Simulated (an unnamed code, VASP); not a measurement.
MoSe2: VASP beside the unnamed code

Contents of INCAR:

```
SYSTEM = MoSe2
  PREC = Accurate
  ENCUT = 600
  EDIFF = 1E-7
  ISMEAR = -1
  SIGMA = 0.05
  LREAL = .FALSE.
  LASPH = .TRUE.
  NELM = 60
  ALGO = Fast
  ISIF = 3
  LWAVE = .FALSE.
  LCHARG = .FALSE.
  GGA = RE
  IVDW = 13
  IBRION = 2
  NSW = 40
  EDIFFG = -0.02
```

Contents of KPOINTS:

```
Automatic mesh
0
G
  9 9 2
  0 0 0
```

POSCAR

```
MoSe2
1.0
    3.2880000000      0.0000000000      0.0000000000
   -1.6440000000      2.8474915276      0.0000000000
    0.0000000000      0.0000000000     12.9000000000
Mo Se
2 4
Direct
    0.6666666667      0.3333333333      0.7500000000
    0.3333333333      0.6666666667      0.2500000000
    0.6666666667      0.3333333333      0.3750000000
    0.3333333333      0.6666666667      0.8750000000
    0.6666666667      0.3333333333      0.1250000000
    0.3333333333      0.6666666667      0.6250000000
```

Contents of input.yaml:

```yaml
crystal:
  lattice:
    - [3.288, 0.0, 0.0]
    - [-1.644, 2.8474915276, 0.0]
    - [0.0, 0.0, 12.9]
  atoms:
    - { symbol: Mo, position: [0.6666666667, 0.3333333333, 0.75] }
    - { symbol: Mo, position: [0.3333333333, 0.6666666667, 0.25] }
    - { symbol: Se, position: [0.6666666667, 0.3333333333, 0.375] }
    - { symbol: Se, position: [0.3333333333, 0.6666666667, 0.875] }
    - { symbol: Se, position: [0.6666666667, 0.3333333333, 0.125] }
    - { symbol: Se, position: [0.3333333333, 0.6666666667, 0.625] }
hamiltonian:
  xc: revpbe
  pseudopotentials: { kind: paw }
  dispersion: d4
kpoints:
  mp_grid: { grid: [9, 9, 2] }
scf:
  occupations: { method: fermi_dirac, width: 0.05 }
output:
  forces: true
  stress: true
relax:
  f_tol: 0.01
  max_steps: 40
  cell: { stress_tol: 0.05 }
```

Alike in both runs: task relaxation of cell and atoms; functional revPBE; dispersion D4; k mesh 9 × 9 × 2; occupations fermi-dirac, width 0.05 eV; no spin polarisation.

```csv
,VASP,unnamed code
version,VASP 6.6.1,unnamed code
potentials or method,"VASP PAW PBE potentials, release 64 (Mo_sv, Se)",unnamed-code PAW
plane-wave cutoff (eV),600,420
valence electrons in the cell,52,92
```

|  | VASP | unnamed code | unnamed code less VASP |
| --- | --- | --- | --- |
| relaxed volume (Å³/atom) | 19.38 | 19.34 | -0.038 |
| relaxed cell length with the largest relative difference (Å) | 3.270 | 3.267 | -0.0025 |
| energy change over the relaxation (meV/atom) | -30 | -29 | +1.3 |

The two sets of potentials don't hold the same shells in valence.

Caveats: the PAW data sets were made with another functional, which shifts forces and pressure a little (VASP); the plane-wave basis is chosen anew once the cell has moved, so the energies of steps on either side of that aren't comparable (unnamed code); the PAW data sets come from PBE, with cores solved anew for the run's functional, which leaves a small shift of forces and pressure (unnamed code). revPBE gaps usually lie below the measured ones, often by a third to a half. A k mesh can miss the band edges.

Cost of the runs:

- unnamed code: 49 s of wall time on 2 threads of an Intel Xeon at 2.5 GHz (Skylake/Cascade Lake), started by `dft run input.yaml --threads 2 --pin off --max-ram 5632MiB --backend cpu --events-out ev --progress --plain --runs-dir out`.

Each run was timed once on a shared host, so it is rough. The unnamed code's time covers its whole relaxation, of 6 steps. The unnamed code was a development build.
